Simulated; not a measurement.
The system is SnS.

```
Sn S
1.0
     0.00000    2.90000    2.90000
     2.90000    0.00000    2.90000
     2.90000    2.90000    0.00000
Sn S
1 1
Direct
  0.50000 0.50000 0.50000
  0.00000 0.00000 0.00000
```

Measurements of this composition are mostly on another form, of space group No. 62.

- Program: an electronic-structure code
- Task: relaxation of cell and atoms
- Functional: LDA
- Potentials or basis: all-electron LAPW, scalar-relativistic
- Basis error allowed: 0.001 eV/atom
- k mesh: 8 × 8 × 8
- Occupations: fermi-dirac, width 0.05 eV
- Spin: no spin polarisation

At the start: volume 24.39 Å³/atom.

Question: How do energy, volume and symmetry change on relaxing?

Answer: Over 5 steps the energy falls by 15.0 meV/atom and the volume is 23.03 Å³/atom (-5.6 %); space group Fm-3m (No. 225, to 0.05 Å).

Step by step:
```
step  energy change (eV)  largest force (eV/Å)  volume (Å³)
   1              0.0000                0.0000        48.78
   2             -0.0190                0.0000        44.52
   3             -0.0299                0.0000        46.19
   4             -0.0300                0.0000        46.06
   5             -0.0300                0.0000        46.06
```

Final structure:
```
Sn S
1.0
     0.00000    2.84502    2.84502
     2.84502    0.00000    2.84502
     2.84502    2.84502    0.00000
Sn S
1 1
Direct
  0.50000 0.50000 0.50000
  0.00000 0.00000 0.00000
```

Run time: the LDA cell relaxation behind this (2 atoms in its input) took 18 s of wall time on one thread of Arm Neoverse V1, with a peak memory of 0.27 GiB. The command was `dft run input.yaml --threads 1 --pin off --max-ram 3072MiB --backend cpu --events-out ev --progress --plain --runs-dir out`. The host was shared, so the time is rough. The program was a development build.
